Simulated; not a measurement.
YAu, DFT, LDA, all-electron LAPW, scalar-relativistic, run on 1 thread of Arm Neoverse V2 on a shared host.

The cell comes from COD entry 1510318, which wasn't checked; take it as a given geometry. The listed cell was then made from it by scaling, straining or moving an atom.

Command: `dft run input.yaml --threads 1 --pin off --max-ram 3072MiB --backend cpu --events-out ev --progress --plain --runs-dir out`

```yaml
crystal:
  lattice:
    - [3.4863469609, 0.0, 0.0]
    - [0.0, 3.4863469609, 0.0]
    - [0.0, 0.0, 3.4863469609]
  atoms:
    - { symbol: "Y", position: [0.5, 0.5, 0.5] }
    - { symbol: Au, position: [0.0, 0.0, 0.0] }
kpoints:
  mp_grid: { grid: [10, 10, 10] }
  band_path:
    path:
      - [0.0, 0.0, 0.0]
      - [0.0, 0.5, 0.0]
      - [0.5, 0.5, 0.0]
      - [0.0, 0.0, 0.0]
      - [0.5, 0.5, 0.5]
      - [0.0, 0.5, 0.0]
      - [0.5, 0.5, 0.5]
      - [0.5, 0.5, 0.0]
    npoints: 5
scf:
  occupations: { method: fermi_dirac, width: 0.05 }
hamiltonian:
  xc: lda
  pseudopotentials: { kind: all_electron, lapw: { basis_error: 0.001 } }
output:
  forces: true
  stress: true
  eigenvalues: true
```

Question: How large is the problem that the program sets up?

Answer: 56 irreducible k-points, 257 plane waves at Γ, 36 bands.

Question: Estimate the wall time and the peak memory.

Answer: 24 s of wall time for 12 SCF iterations, with a peak of 0.37 GiB. Times on shared machines scatter by tens of per cent.
